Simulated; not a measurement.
Crystal: TaRu.

```
CELL_PARAMETERS angstrom
3.18700 0.00000 0.00000
0.00000 3.18700 0.00000
0.00000 0.00000 3.18700
ATOMIC_POSITIONS crystal
Ta 0.50000 0.50000 0.50000
Ru 0.00000 0.00000 0.00000
```

```yaml
Program: an electronic-structure code
Task: single point
Functional: PBE
Potentials_or_basis: built-in PAW
Cutoff: "420 eV (not typed: the program's choice for these potentials)"
k_mesh: 8 × 8 × 8
Occupations: fermi-dirac, width 0.05 eV
Spin: no spin polarisation
```

On this cell: pressure -2.7 GPa; largest force zero by symmetry; band gap on the k mesh none (metal or under the smearing width).

The same run follows on a disturbed copy (atoms moved at random, drawn with an rms of 0.05 Å):

```
Ta Ru
1.0
     3.18700    0.00000    0.00000
     0.00000    3.18700    0.00000
     0.00000    0.00000    3.18700
Ta Ru
1 1
Direct
  0.48425 0.49952 0.50697
  0.99765 0.98340 0.00617
```

Question: What changes?

Answer: The energy (extrapolated to zero smearing) moves by +4.3 meV/atom; pressure -2.5 GPa; largest force 0.262 eV/Å; band gap on the k mesh none (metal or under the smearing width).

Forces in eV/Å, atoms in the order of the input:
```
Ta   0.169 -0.199 -0.010
Ru  -0.169  0.200  0.010
```

Stress tensor (GPa, compression positive):
```
-2.50 -0.12  0.00
-0.12 -2.63  0.01
 0.00  0.01 -2.23
```

Of two timed runs behind this (PBE single point; inputs of 2 atoms), the shorter took 0.45 s of wall time and the longer 3.2 s, on 2 threads of Intel Xeon 6975P-C (Granite Rapids). Launch command: `dft run input.yaml --threads 2 --pin off --max-ram 5120MiB --backend cpu --events-out ev --progress --plain --runs-dir out`. The hosts were shared, and the program was a development build.
